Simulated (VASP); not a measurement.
Write the native input for VASP 6.6.1 that does the following.

```yaml
Task: single point
Functional: PBE
Potentials_or_basis: VASP PAW PBE potentials, release 64 (Ru_pv, Si)
Cutoff: 900 eV
k_mesh: 19 × 19 × 19
Occupations: methfessel-paxton, width 0.1 eV
Spin: no spin polarisation
Further_INCAR_settings: ADDGRID = False; ALGO = Normal; EDIFF = 1e-08; NBANDS = 16
```

The structure of SiRu lies in POSCAR:

```
SiRu
1.0
    2.9161240700      0.0000000000      0.0000000000
    0.0000000000      2.9161240700      0.0000000000
    0.0000000000      0.0000000000      2.9161240700
Ru Si
1 1
Direct
    0.0000000000      0.0000000000      0.0000000000
    0.5000000000      0.5000000000      0.5000000000
```

The cell comes from a database or a generator and needn't be the stable form of this composition.

One way to write it, as run:

INCAR

```
PREC     = Accurate       # precision mode
ENCUT    = 900            # plane-wave cutoff, eV
EDIFF    = 1E-8           # SCF threshold, eV
ISMEAR   = 1              # smearing method
SIGMA    = 0.1            # smearing width, eV
LREAL    = False          # projectors in reciprocal space
LASPH    = True           # aspherical terms in the spheres
NELM     = 100            # most SCF steps
ALGO     = Normal         # electronic algorithm
ISIF     = 2              # what is computed and relaxed
LWAVE    = False          # write WAVECAR
LCHARG   = False          # write CHGCAR
GGA      = PE             # functional
NBANDS   = 16             # bands
ADDGRID  = False
```

KPOINTS

```
regular mesh
0
Gamma
  19 19 19
```

Potentials or basis: VASP PAW PBE potentials, release 64 (Ru_pv, Si).

Command:

```console
$ cat potpaw_PBE.64/Ru_pv/POTCAR potpaw_PBE.64/Si/POTCAR > POTCAR
$ mpirun -np 1 vasp_std > vasp.out
```

Results of the run:

```yaml
Pressure: 5.5 GPa
Band_gap_on_the_k_mesh: none (metal or under the smearing width)
```

Run time: 90 s on 1 thread of Intel(R) Xeon(R) 6975P-C (Granite Rapids), on a shared host, peak memory 0.32 GiB.
